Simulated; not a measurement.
CdH₂O₂: what changed settings do

All trials start from this input:

```yaml
crystal:
  lattice:
    - [3.5155259648, 0.0, 0.0]
    - [-1.7577629824, 3.0445347931, 0.0]
    - [0.0, 0.0, 4.64297929]
  atoms:
    - { symbol: Cd, position: [0.0, 0.0, 0.0] }
    - { symbol: H, position: [0.66666667, 0.33333333, 0.55096072] }
    - { symbol: H, position: [0.33333333, 0.66666667, 0.44903928] }
    - { symbol: O, position: [0.66666667, 0.33333333, 0.759372] }
    - { symbol: O, position: [0.33333333, 0.66666667, 0.240628] }
basis:
  ecutwfc: 420
kpoints:
  mp_grid: { grid: [6, 6, 4] }
hamiltonian:
  xc: pbe
scf:
  occupations: { method: gaussian, width: 0.1 }
output:
  forces: true
  stress: true
  eigenvalues: true
```

Command:

```bash
dft run input.yaml --threads 1 --pin off --max-ram 1331MiB --backend cpu --events-out ev --progress --plain --runs-dir out
```

The run converges in 6 SCF iterations on 24 irreducible k-points: pressure 3.51 GPa, largest force 0.245 eV/Å, gap on the sampled k-points 1.76 eV.

These settings were drawn at random to show what each does; none of the numbers is a converged property of the crystal. Each trial's input is given as a difference from the reference's; energies are extrapolated to zero smearing where there is one, and pressure is positive in compression.

Trial 1:

```diff
 hamiltonian:
+  hubbard: { sites: [{ species: Cd, l: d, u_eff: 7.9 }] }
 scf:
+  max_iter: 80
+  convergence: { dr2_threshold: "1e-5 eV" }
```

How does this run end?

The run converges in 8 SCF iterations on 24 irreducible k-points: pressure 3.89 GPa, largest force 0.223 eV/Å, gap on the sampled k-points 2.02 eV. It warns that the SCF threshold is loose for the forces; that the SCF threshold is loose for the stress. Under a U the state reached may not be the lowest.

Wall-clock times with 5 atoms in the input: PBE single point, 3.4 s; PBE+U single point, 7.5 s. They ran on one thread (processor not recorded). This isn't a like-for-like benchmark. The program was a development build.
